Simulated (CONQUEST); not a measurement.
Crystal: AlN.

```
Al N
1.0
     3.08863    0.00000    0.00000
     0.00000    3.08863    0.00000
     0.00000    0.00000    4.36799
Al N
2 2
Direct
  0.00000 0.00000 0.00000
  0.50000 0.50000 0.50000
  0.00000 0.50000 0.75000
  0.50000 0.00000 0.25000
```

Measurements of this composition are mostly on another form, of space group No. 186.

Base run:

```yaml
Program: CONQUEST 1.3
Functional: PBE
Potentials_or_basis: PseudoDojo NC PBE, DZP, grid cutoff 150 Ha
k_mesh: 9 × 9 × 6
Occupations: fermi-dirac, width 0.05 eV
Spin: no spin polarisation
```

Its results: band gap on the k mesh 3.26 eV; pressure 7.1 GPa.

Problem. The run is repeated on the same cell with these changes: potentials or basis from PseudoDojo NC PBE, DZP, grid cutoff 150 Ha to PseudoDojo NC PBE, SZ, grid cutoff 150 Ha. What comes out?

Solution. Band gap on the k mesh 3.99 eV; pressure 22.0 GPa.

Caveats: an odd mesh through Γ misses points on the zone boundary, where band edges often lie; the basis of atomic orbitals isn't converged, which shifts pressures, moduli and gaps; the run breaks the cell's symmetry a little; the box holds several primitive cells, so bands are folded and the points are those of the box's own zone (some runs); the atomic basis is small (some runs); so large a pressure means that the cell lies far from this level's equilibrium, or that cutoff or potentials fall short (some runs).

Of two timed runs behind this (PBE single point), the shorter needed 14 s of wall time and the longer 67 s, on one thread of AMD EPYC 9R45 (Zen 5) or Intel Xeon Platinum 8488C (Sapphire Rapids). Launch command: `Conquest`. The hosts were shared with other jobs, which can slow a run.
